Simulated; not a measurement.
# Size effect of resistivity from band structure

Plane-wave DFT, PBEsol, scalar-relativistic PAW potentials, cutoff 420 eV, no spin-orbit coupling; no spin polarisation. Relaxed crystals; Boltzmann transport at 300 K with one relaxation time τ for all states, on bands interpolated from the mesh shown (Fermi–Dirac smearing 0.15 eV in the self-consistent run).

| metal | k mesh | σ/τ xx, yy, zz (10²⁰ Ω⁻¹ m⁻¹ s⁻¹) | N(E_F) (states eV⁻¹ nm⁻³, both spins) |
| --- | --- | --- | --- |
| TaRu (P4/mmm) | 14×14×12 | 9.74, 9.74, 10.86 | 62.1 |
| AlRu (Pm-3m) | 14×14×14 | 12.64, 12.64, 12.64 | 60.3 |
| Rh (Fm-3m) | 20×20×20 | 21.24, 21.24, 21.24 | 91.7 |
| TiSi (Cmmm) | 10×6×10 | 4.94, 4.85, 8.67 | 40.1 |

Question: Get the Fermi velocity and ρλ of each, along its best-conducting axis, without knowing τ.

Answer: The trace of σ/τ is e²N(E_F)⟨v²⟩, which gives the root mean square velocity. With ρ = 1/((σ/τ)τ) and λ = vτ the time drops out: ρλ = v/(σ/τ).
```csv
metal,v (10⁵ m/s),ρλ (10⁻¹⁶ Ω m²)
Rh (Fm-3m),6.59,3.1
AlRu (Pm-3m),6.26,5.0
TaRu (P4/mmm),5.52,5.1
TiSi (Cmmm),5.36,6.2
```

ρλ measures the inverse of the Fermi surface's area in k space (1/(ρλ) = e²S_F/(12π³ħ) for an isotropic metal), not the velocity: slow d electrons on a large surface can match fast s electrons. Copper's value in the literature is about 6.7×10⁻¹⁶ Ω m².

Question: How much resistivity do surfaces and grain boundaries add in a square wire 15 nm wide, with diffuse surfaces, grains as wide as the wire and a reflection coefficient of 0.3?

Answer: In the common approximations to Fuchs–Sondheimer and Mayadas–Shatzkes, Δρ = ρλ [3(1 − p)/(4d) + 3R/(2D(1 − R))], with specularity p = 0, R = 0.3, and width d and grain size D both 15 nm, so Δρ = ρλ × 0.93×10⁸ m⁻¹: Rh (Fm-3m) 2.9 μΩ cm, AlRu (Pm-3m) 4.6 μΩ cm, TaRu (P4/mmm) 4.7 μΩ cm, TiSi (Cmmm) 5.7 μΩ cm. The rise is smallest in Rh (Fm-3m). The wire's resistivity is this plus the bulk value, which needs phonon and disorder scattering and wasn't computed, so a small ρλ is needed but not enough: a wire metal must also be stable, stay ordered and resist electromigration and oxidation. One τ for all states gives, as a rule, a lower ρλ than one λ would, by some tens of per cent where velocities vary over the Fermi surface, which flatters d metals against copper, and the values hang on the mesh; the best axis of an anisotropic metal needs oriented grains, and the mean velocity understates λ along it.

Spin-orbit coupling, left out, matters for the members with heavy elements.

Cost: about 25 core-minutes for the runs cited, on Intel Xeon Platinum 8259CL (Skylake/Cascade Lake), AMD EPYC 7R43 (Zen 3), Arm Neoverse V1 (shared hosts).